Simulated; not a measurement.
Computed with DFT PBE, scalar-relativistic, plane waves, PAW.

Structure of Al3V:

```
CELL_PARAMETERS angstrom
-1.88399 1.88399 4.15508
1.88399 -1.88399 4.15508
1.88399 1.88399 -4.15508
ATOMIC_POSITIONS crystal
Al 0.50000 0.50000 0.00000
Al 0.75000 0.25000 0.50000
Al 0.25000 0.75000 0.50000
V 0.00000 0.00000 0.00000
```

Settings: cutoff 420 eV, Γ-centred mesh 16×16×16 on the computed 4-atom cell, Gaussian smearing of 0.10 eV; no spin polarisation.

Levels along Γ–X–P–N–Γ–M–S | S0–Γ | X–R | G–M, in eV from the Fermi level, sorted by energy at each point. Points in fractions of the primitive reciprocal vectors: Γ (0.000 0.000 0.000), X (0.000 0.000 0.500), P (0.250 0.250 0.250), N (0.000 0.500 0.000), M (0.500 0.500 -0.500), S (0.301 0.699 -0.301), S0 (-0.301 0.301 0.301), R (-0.103 0.103 0.500), G (0.500 0.500 -0.103).
```csv
point,"k (1/Å, with 2π)",band 8,band 9,band 10,band 11,band 12,band 13,band 14
Γ,0.000,-1.97,-1.71,-1.71,-0.02,1.37,1.37,1.85
-,0.168,-2.07,-1.99,-1.67,-0.35,1.36,1.41,1.50
-,0.337,-2.61,-2.32,-1.58,-1.12,1.17,1.38,1.46
-,0.505,-2.61,-2.51,-1.90,-1.54,1.15,1.40,1.42
-,0.674,-3.04,-2.87,-1.91,-1.52,1.14,1.28,1.41
-,0.842,-3.88,-3.07,-1.99,-1.50,0.69,1.12,1.83
-,1.011,-4.16,-3.19,-2.41,-1.47,0.78,1.00,1.98
X,1.179,-4.21,-3.23,-2.62,-1.45,0.91,0.95,1.98
-,1.233,-4.25,-3.20,-2.56,-1.47,0.91,0.95,1.88
-,1.287,-4.33,-3.11,-2.42,-1.53,0.91,0.95,1.65
-,1.341,-4.45,-2.98,-2.21,-1.63,0.91,0.95,1.35
-,1.395,-4.57,-2.82,-1.97,-1.75,0.91,0.95,1.03
-,1.449,-4.66,-2.64,-1.91,-1.74,0.74,0.91,0.95
-,1.503,-4.73,-2.45,-2.08,-1.56,0.53,0.91,0.95
P,1.557,-4.75,-2.26,-2.26,-1.49,0.44,0.91,0.95
-,1.676,-4.28,-2.38,-2.33,-1.40,0.57,0.93,0.96
-,1.795,-3.68,-2.55,-2.45,-1.19,0.65,0.93,1.25
-,1.915,-3.49,-2.53,-2.31,-0.94,0.62,0.91,1.69
-,2.034,-3.38,-2.44,-1.69,-0.67,0.66,0.90,1.99
-,2.153,-3.25,-2.09,-1.15,-0.44,0.88,0.91,2.12
-,2.272,-3.24,-1.75,-0.87,-0.27,0.88,1.37,2.10
N,2.391,-3.25,-1.62,-0.79,-0.20,0.87,1.79,1.91
-,2.522,-3.17,-1.59,-0.82,-0.31,0.80,1.84,1.88
-,2.652,-2.96,-1.50,-0.89,-0.55,0.62,1.65,2.05
-,2.783,-2.67,-1.40,-1.07,-0.74,0.45,1.46,2.15
-,2.914,-2.39,-1.44,-1.38,-0.70,0.43,1.38,2.11
-,3.045,-2.21,-1.74,-1.57,-0.46,0.69,1.45,1.88
-,3.176,-2.06,-1.82,-1.67,-0.17,1.13,1.55,1.64
Γ,3.306,-1.97,-1.71,-1.71,-0.02,1.37,1.37,1.85
-,3.414,-2.00,-1.70,-1.70,-0.02,1.26,1.26,1.64
-,3.522,-1.66,-1.66,-1.32,-0.01,1.02,1.02,1.34
-,3.630,-1.60,-1.60,-0.77,0.02,0.72,0.72,1.27
-,3.738,-1.52,-1.52,-0.61,0.04,0.44,0.44,1.57
-,3.846,-1.44,-1.44,-0.66,0.06,0.19,0.19,2.01
-,3.954,-1.36,-1.36,-0.74,0.02,0.02,0.08,2.35
M,4.062,-1.33,-1.33,-0.77,-0.04,-0.04,0.08,2.46
-,4.157,-1.50,-1.35,-0.50,-0.07,-0.04,0.12,2.58
-,4.252,-1.59,-1.39,-0.16,-0.15,-0.03,0.22,2.87
-,4.346,-1.55,-1.45,-0.29,-0.02,0.12,0.38,3.13
-,4.441,-1.51,-1.45,-0.45,-0.01,0.32,0.60,3.26
-,4.536,-1.56,-1.34,-0.64,-0.02,0.47,0.87,3.28
-,4.630,-1.60,-1.26,-0.83,-0.06,0.62,1.20,3.06
S,4.725,-1.62,-1.25,-1.03,-0.14,0.74,1.57,2.54
S0,4.725,-1.62,-1.25,-1.03,-0.14,0.74,1.57,2.54
-,4.868,-1.58,-1.41,-1.33,-0.35,0.87,1.91,2.24
-,5.012,-1.74,-1.61,-1.47,-0.65,0.81,1.46,2.97
-,5.156,-2.14,-1.87,-1.26,-0.97,0.64,1.20,2.96
-,5.299,-2.51,-2.06,-1.28,-0.97,0.53,1.14,3.00
-,5.443,-2.38,-2.12,-1.51,-0.61,0.69,1.27,2.29
-,5.586,-2.06,-1.90,-1.66,-0.23,1.10,1.57,1.66
Γ,5.730,-1.97,-1.71,-1.71,-0.02,1.37,1.37,1.85
X,5.730,-4.21,-3.23,-2.62,-1.45,0.91,0.95,1.98
-,5.765,-4.10,-3.28,-2.57,-1.45,0.91,0.95,1.99
-,5.799,-3.88,-3.41,-2.46,-1.44,0.93,0.94,2.02
-,5.834,-3.63,-3.56,-2.32,-1.43,0.92,0.96,2.07
-,5.869,-3.73,-3.37,-2.18,-1.42,0.90,0.98,1.99
-,5.903,-3.89,-3.10,-2.04,-1.39,0.88,1.01,1.89
-,5.938,-4.04,-2.83,-1.91,-1.37,0.84,1.04,1.81
R,5.972,-4.19,-2.55,-1.78,-1.33,0.81,1.06,1.74
G,5.972,-4.19,-2.55,-1.78,-1.33,0.81,1.06,1.74
-,6.106,-4.54,-1.49,-1.36,-1.17,0.65,1.06,1.58
-,6.240,-4.46,-1.01,-0.96,-0.62,0.46,0.99,1.77
-,6.374,-4.04,-0.73,-0.71,-0.18,0.21,0.86,2.54
-,6.508,-3.43,-0.50,-0.46,-0.12,-0.06,0.69,3.74
-,6.641,-2.69,-0.55,-0.36,-0.24,-0.04,0.44,3.45
-,6.775,-1.90,-1.04,-0.44,-0.10,-0.04,0.17,2.71
M,6.909,-1.33,-1.33,-0.77,-0.04,-0.04,0.08,2.46
```

Cost: 1 run of about 1.6 core-minutes, on Arm Neoverse V2 (shared hosts).